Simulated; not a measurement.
A plane-wave DFT run (scalar-relativistic PAW potentials unless the input names others): input and command.

```yaml
crystal:
  lattice:
    - [4.4702994187, 0.0, 0.0]
    - [0.0, 0.0, 4.4857763071]
    - [0.0, -7.5997542863, 0.0]
  atoms:
    - { symbol: Ga, position: [0.5, 0.4168403504, 0.1555957377] }
    - { symbol: Ga, position: [0.0, 0.4168403504, 0.6555957377] }
    - { symbol: Ga, position: [0.5, 0.9168403504, 0.3444042623] }
    - { symbol: Ga, position: [0.0, 0.9168403504, 0.8444042623] }
    - { symbol: Ga, position: [0.5, 0.5831596496, 0.8444042623] }
    - { symbol: Ga, position: [0.0, 0.5831596496, 0.3444042623] }
    - { symbol: Ga, position: [0.5, 0.0831596496, 0.6555957377] }
    - { symbol: Ga, position: [0.0, 0.0831596496, 0.1555957377] }
basis:
  ecutwfc: 420
kpoints:
  mp_grid: { grid: [8, 10, 4] }
hamiltonian:
  xc: pbesol
scf:
  occupations: { method: gaussian, width: 0.1 }
  mixing: { algorithm: broyden, beta: 1.5, ndim: 1, preconditioner: none }
  max_iter: 100
output:
  forces: true
  eigenvalues: true
  stress: true
```

```bash
dft run input.yaml --threads 1 --pin off --max-ram 2560MiB --backend cpu --events-out ev --progress --plain --runs-dir out
```

Q: Will this input run?

A: The program refuses it, because of mixing far too strong (scf.mixing: not typed → {"algorithm": "broyden", "beta": 1.5, "ndim": 1, "preconditioner": "none"}). Without that key it is accepted.

Abridged log:
```
Error: invalid value for `scf.mixing.beta`: must be finite and in (0, 1]; got 1.5
```